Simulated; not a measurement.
Response of CsCl to small distortions

```
CELL_PARAMETERS angstrom
0.00000 3.51000 3.51000
3.51000 0.00000 3.51000
3.51000 3.51000 0.00000
ATOMIC_POSITIONS crystal
Cs 0.00000 0.00000 0.00000
Cl 0.50000 0.50000 0.50000
```

Atom numbers follow the list: Cs1, Cl2.

The cell is COD entry 9008620, as deposited and not checked against the literature; nothing was relaxed.

Spin–orbit coupling is left out, though it moves levels of the heavy atoms by tenths of an eV or more.

Theory: DFT, LDA, all-electron PAW with datasets made for the crystal, scalar-relativistic.

Numerical set-up: a Γ-centred 6×6×6 k mesh, Fermi–Dirac smearing of 0.02 eV, cutoff 200 eV (chosen by the program for this cell), no spin polarisation.

The unchanged cell is at -1.73 GPa.

x, y and z are the Cartesian axes of the cell as listed; fractional coordinates follow a strain, and an engineering shear is twice the off-diagonal strain component.

Vzz stands for the principal value of largest size of the field-gradient tensor, whatever its axis.

Spin–orbit coupling is left out, which moves gradients at and beside heavy atoms by some per cent and at worst by a factor of two.

(1) One change gave: energy change under 1 meV/atom; stress change (xx, yy, zz, yz, xz, xy) 0.00, 0.00, 0.00, -0.10, -0.10, -0.10 GPa, compression positive; Vzz in 10²¹ V/m²: Cs1 0 → -0.98 (η = 0.00), Cl2 0 → 0.20 (η = 0.00); gap on the k mesh 4.48 → 4.47 eV. Which change was it?
A. equal xy, yz and zx engineering shear strains of -1 %
B. equal xy, yz and zx engineering shear strains of -2 %
C. equal xy, yz and zx engineering shear strains of +1 %
D. equal xy, yz and zx engineering shear strains of +2 %

Results:

(1) D. For equal xy, yz and zx engineering shear strains of -2 %: energy change under 1 meV/atom; stress change (xx, yy, zz, yz, xz, xy) 0.00, 0.00, 0.00, 0.09, 0.09, 0.09 GPa, compression positive; Vzz in 10²¹ V/m²: Cs1 0 → 0.94 (η = 0.00), Cl2 0 → -0.18 (η = 0.00); gap on the k mesh 4.48 → 4.47 eV. For equal xy, yz and zx engineering shear strains of -1 %: energy change under 1 meV/atom; stress change (xx, yy, zz, yz, xz, xy) 0.00, 0.00, 0.00, 0.05, 0.05, 0.05 GPa, compression positive; Vzz in 10²¹ V/m²: Cs1 0 → 0.48 (η = 0.00), Cl2 0 → -0.09 (η = 0.00); gap on the k mesh 4.48 → 4.47 eV. For equal xy, yz and zx engineering shear strains of +1 %: energy change under 1 meV/atom; stress change (xx, yy, zz, yz, xz, xy) 0.00, 0.00, 0.00, -0.05, -0.05, -0.05 GPa, compression positive; Vzz in 10²¹ V/m²: Cs1 0 → -0.49 (η = 0.00), Cl2 0 → 0.10 (η = 0.00); gap on the k mesh 4.48 → 4.47 eV.

Timing: 4 timed runs behind this (inputs of 2 atoms) needed 5.2 to 8.9 s of wall time each, on one thread of Arm Neoverse V1 or Arm Neoverse V2. Launch command: `dft run input.yaml --threads 1 --pin off --max-ram 3072MiB --backend cpu --events-out ev --progress --plain --runs-dir out`. The hosts were shared, and the program was a development build.
